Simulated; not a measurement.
**A run on AlNi3 that went wrong**

Intended: AlNi3, PBEsol, plane waves and PAW. The input:

```yaml
crystal:
  lattice:
    - [0.0, 1.4826950858, 1.4826950858]
    - [1.4826950858, 0.0, 1.4826950858]
    - [1.4826950858, 1.4826950858, 0.0]
  atoms:
    - { symbol: Al, position: [0.5, 0.5, 0.5] }
    - { symbol: Ni, position: [0.25, 0.25, 0.25] }
    - { symbol: Ni, position: [0.0, 0.0, 0.0] }
    - { symbol: Ni, position: [0.75, 0.75, 0.75] }
basis:
  ecutwfc: 420
kpoints:
  mp_grid: { grid: [14, 14, 14] }
hamiltonian:
  xc: pbesol
scf:
  occupations: { method: gaussian, width: 0.1 }
  max_iter: 94
output:
  forces: true
  stress: true
  eigenvalues: true
```

Command:

```bash
dft run input.yaml --threads 1 --pin off --max-ram 2560MiB --backend cpu --events-out ev --progress --plain --runs-dir out
```

Output, shortened (HF is the Harris–Foulkes energy, dr2 the density residual in eV):

```text
Pseudopotential: Al, paw, valence charge 3, recommended cutoff 420 eV (normal)
Pseudopotential: Ni, paw, valence charge 18, recommended cutoff 420 eV (normal)
Crystal: 4 atoms, lattice volume = 6.519 Å³
Basis set: ecut = 420 eV, 137 PW (Γ), exchange–correlation on 30×30×30 points (8 copies of the dense FFT grid, shifted against one another)
Bands: 35, of which v1, the nominal top of the filled ones, is band 29 counted from 1 (28 counted from 0)
Symmetry: 48 space group operations
Space group: Fm-3m (ITA 225), of the structure as read, at distance tolerance 1.9e-5 Å
k-points: 104 of 2744
PAW frozen core: Al, regenerated for the run's functional, and the local potential with it (the file was generated under x = pbe(κ = 0.804, μ = 0.2195), c = pbe(β = 0.0667))
PAW frozen core: Ni, regenerated for the run's functional, and the local potential with it (the file was generated under x = pbe(κ = 0.804, μ = 0.2195), c = pbe(β = 0.0667))
Initial density: superposition of atomic densities, corrected by the library's trained network
SCF iter   1: HF=-17786.257446 eV  Δρ=3.66e0  dr2=4.98e2
SCF iter   2: HF=-17730.768057 eV  Δρ=3.09e0  dr2=2.92e2
SCF iter   3: HF=-17605.816723 eV  Δρ=2.01e0  dr2=1.41e2
SCF iter   4: HF=-17544.122296 eV  Δρ=6.23e-1  dr2=1.23e1
   ...
SCF iter   9: HF=-17537.189049 eV  Δρ=3.85e-4  dr2=4.21e-6
SCF iter  10: HF=-17537.189046 eV  Δρ=1.25e-4  dr2=4.82e-7
SCF iter  11: F=-17537.189046 eV  HF=-17537.189046 eV  Δρ=1.32e-5  dr2=5.26e-9
Error: refused after 11 iterations: one_centre_occupation = 4.79e0 (threshold 2.00e0); read on the Al atom at site 0 (counted from 0), in its partial waves of l = 2. The loop had accepted its state. The figure is how many electrons the atom's PAW partial-wave expansion lays in one spin orbital inside its sphere …
```

Task: What is the cause?
A. Lattice vectors converted from bohr twice
B. An atom left out of the cell, with fixed occupations
C. A functional's name that the program doesn't know
D. A cutoff far under the potentials' need
E. One k-point for a metal

Result: A. Every length is 0.529 of its true value, so the cell is crushed to 15 % of its volume. The cure is the vectors in angstrom.

Fix (which also takes the iteration limit of the reference run):

```diff
 crystal:
   lattice:
-    - [0.0, 1.4826950858, 1.4826950858]
-    - [1.4826950858, 0.0, 1.4826950858]
-    - [1.4826950858, 1.4826950858, 0.0]
+    - [0.0, 2.8018887551, 2.8018887551]
+    - [2.8018887551, 0.0, 2.8018887551]
+    - [2.8018887551, 2.8018887551, 0.0]
 scf:
-  max_iter: 94
```

The mended run converges, with a pressure of -0.74 GPa, no gap.

Time of the mended run: 8.9 s on 1 thread of Intel(R) Xeon(R) Processor @ 2.70GHz (shared host), peak memory 0.43 GiB.